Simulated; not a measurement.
YbS:

```
Yb S
1.0
     0.00000    2.83850    2.83850
     2.83850    0.00000    2.83850
     2.83850    2.83850    0.00000
Yb S
1 1
Direct
  0.50000 0.50000 0.50000
  0.00000 0.00000 0.00000
```

Base run:

* Program: an electronic-structure code
* Functional: r2SCAN
* Potentials or basis: all-electron LAPW, scalar-relativistic
* Cutoff: 229 eV (chosen from the basis error)
* Basis error allowed: 0.001 eV/atom
* k mesh: 8 × 8 × 8
* Occupations: fermi-dirac, width 0.05 eV
* Spin: collinear spin, ferromagnetic start
* Starting moments: [1.0, 0.0] μB

Its results: pressure -3.7 GPa; net moment 0.00 μB per cell.

Problem. The run is repeated on the same cell with these changes: functional from r2SCAN to LDA. What comes out?

Solution. Pressure -8.7 GPa; net moment 0.00 μB per cell.

Caveats: an open f shell can end in a state above the lowest; the starting moments weren't kept.

Wall time of the runs with 2 atoms in the input: LDA band structure, 30 s; r2SCAN band structure, 43 s. They ran on 2 threads of Arm Neoverse V1. Each time covers all that its run computed. The hosts were shared with other jobs. The program was a development build.
